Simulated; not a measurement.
# BiTePt: a trial structure relaxed, part 2 of 2

Where does BiTePt go from the start given, structure listed in a database for this formula (P2_13, No. 198)?

DFT PBE, scalar-relativistic, plane waves, PAW. The steps go on from the part before.

## (4) Changing settings: mp_grid.shift [0.5, 0.5, 0.5], dispersion d4, n_extra_bands 16

Contents of input.yaml:

```yaml
crystal:
  lattice:
    - [6.768508538, 0.0, 0.0]
    - [0.0, 6.768508538, 0.0]
    - [0.0, 0.0, 6.768508538]
  atoms:
    - { symbol: Bi, position: [0.869130652, 0.869130652, 0.869130652] }
    - { symbol: Bi, position: [0.630869348, 0.130869348, 0.369130652] }
    - { symbol: Bi, position: [0.369130652, 0.630869348, 0.130869348] }
    - { symbol: Bi, position: [0.130869348, 0.369130652, 0.630869348] }
    - { symbol: Te, position: [0.1271426004, 0.1271426004, 0.1271426004] }
    - { symbol: Te, position: [0.3728573996, 0.8728573996, 0.6271426004] }
    - { symbol: Te, position: [0.6271426004, 0.3728573996, 0.8728573996] }
    - { symbol: Te, position: [0.8728573996, 0.6271426004, 0.3728573996] }
    - { symbol: Pt, position: [0.504858521, 0.504858521, 0.504858521] }
    - { symbol: Pt, position: [0.995141479, 0.495141479, 0.004858521] }
    - { symbol: Pt, position: [0.004858521, 0.995141479, 0.495141479] }
    - { symbol: Pt, position: [0.495141479, 0.004858521, 0.995141479] }
basis:
  ecutwfc: 420
kpoints:
  mp_grid: { grid: [6, 6, 6], shift: [0.5, 0.5, 0.5] }
hamiltonian:
  xc: pbe
  dispersion: d4
scf:
  occupations: { method: gaussian, width: 0.1 }
  n_extra_bands: 16
output:
  forces: true
  eigenvalues: true
  stress: true
```

Run with:

```bash
> dft run input.yaml --threads 1 --pin off --max-ram 2560MiB --backend cpu --events-out ev --progress --plain --runs-dir out
```

Output, cut to the lines that bear on the results:

```text
Warning: RAYON_NUM_THREADS=1 ignored (pool sized by the plan → 1); use --threads N
scf.n_extra_bands = 16 over 98 filled bands (N_el = 196.0): the run solves 114 bands
[...]
Pseudopotentials: kind: paw
Pseudopotential: Bi, paw, valence charge 15, recommended cutoff 420 eV (normal), Bi.paw
Pseudopotential: Te, paw, valence charge 16, recommended cutoff 420 eV (normal), Te.paw
Pseudopotential: Pt, paw, valence charge 18, recommended cutoff 420 eV (normal), Pt.paw
Functional definition: PBE
[...]
Crystal: 12 atoms, lattice volume = 310.084 Å³
Basis set: ecut = 420 eV, 6031 PW (Γ), exchange–correlation on 96×96×96 points (8 copies of the dense FFT grid, shifted against one another)
Bands: 114, of which v1, the nominal top of the filled ones, is band 98 counted from 1 (97 counted from 0)
Symmetry: 12 space group operations
Space group: P213 (ITA 198), of the structure as read, at distance tolerance 6.8e-5 Å
[...]
SCF converged after 7 iterations
Free energy (F): -127609.031822 eV
[...]
E sigma→0 (E₀):  -127609.013434 eV
Entropy (-TS):   -0.036775 eV (-3.065 meV/atom)
Fermi energy:    13.375246 eV
[...]
--- Forces (eV/Å), atoms counted from 1 ---
  atom   1  Bi    -0.00006004    -0.00006004    -0.00006004
  atom   2  Bi     0.00006004     0.00006004    -0.00006004
  atom   3  Bi    -0.00006004     0.00006004     0.00006004
  atom   4  Bi     0.00006004    -0.00006004     0.00006004
  atom   5  Te    -0.01391345    -0.01391345    -0.01391345
  atom   6  Te     0.01391345     0.01391345    -0.01391345
  atom   7  Te    -0.01391345     0.01391345     0.01391345
  atom   8  Te     0.01391345    -0.01391345     0.01391345
[...]
--- Stress (GPa, compression-positive) ---
       -3.299573      -0.000000       0.000000
       -0.000000      -3.299573       0.000000
        0.000000      -0.000000      -3.299573
  P = ⅓ Tr σ = -3.2996 GPa (-32.996 kbar)
--- Band table (eV; the first three rows and the last of 11) ---
[...]
```

Run time: 50 s. Hardware: 1 thread of Arm Neoverse V1, shared host; peak memory 0.69 GiB.

| run | ending | energy change | pressure (GPa) | gap (eV) | force (eV/Å) | cycles | time |
| --- | --- | --- | --- | --- | --- | --- | --- |
| step 3 | converged | 0 | 0.0 | 0.00 | 0.01 | - | 13 min |
| variant | converged | -580.1 meV/atom (dispersion and other settings together) | -3.3 | 0.00 | 0.02 | 7 | 50 s |

Changing the k-point mesh, dispersion term and band count moves the energy by -580.1 meV/atom, and the pressure goes from 0.0 to -3.3 GPa.

## (5) Results

The summary covers parts 1 to 2. Changes of volume or cell count from the first structure of part 1.

Formation energies count from the elements, computed with the same settings in runs not shown here.

| quantity | value |
| --- | --- |
| cell | a = 6.769 Å, b = 6.769 Å, c = 6.769 Å, α = 90.00°, β = 90.00°, γ = 90.00° |
| space group | P2_13 (No. 198) |
| volume | 25.84 Å³/atom |
| gap on the mesh | none (metal) |
| formation energy from the elements | -0.329 eV/atom |

The space group stayed P2_13, and from the first guess the volume went from 25.31 to 25.84 Å³/atom. With -0.33 eV/atom it lies under the elements, which doesn't yet make it stable against other compounds of them. The runs treat Bi, Pt, Te without spin-orbit coupling.
